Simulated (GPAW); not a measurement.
AgPd, 2 atoms in the cell. It takes space group R-3m (No. 166, trigonal). Conventional cell: a = 2.824 Å, b = 2.824 Å, c = 13.903 Å, α = 90.00°, β = 90.00°, γ = 120.00°. Ag (site symmetry -3m) is surrounded by 6 Ag at 2.82 Å and 6 Pd at 2.83 Å. Pd (site symmetry -3m) has 6 Pd at 2.82 Å and 6 Ag at 2.83 Å as nearest neighbours. The cell comes from a database or a generator and needn't be the stable form of this composition.

- Program: GPAW 26.7.0
- Task: single point
- Functional: PBE
- Potentials or basis: GPAW PAW data sets (gpaw-data 1.2.1)
- Cutoff: 450 eV
- Basis: pw
- k mesh: 9 × 9 × 9
- Occupations: fermi-dirac, width 0.05 eV
- Spin: no spin polarisation
- Maxiter: 120
- Convergence: default

Potentials or basis: GPAW PAW data sets (gpaw-data 1.2.1), pw.

Run with:

```console
$ OMP_NUM_THREADS=1 python run.py
```

Hardware: 1 thread of Arm Neoverse V2 (shared host).

Task: How long does it take, and how much memory?

Result: Run time: 56 s on 1 thread of Arm Neoverse V2, on a shared host, peak memory 0.2 GiB. Counts: scf iterations 9, plane waves 707, bands 30, k points 85.
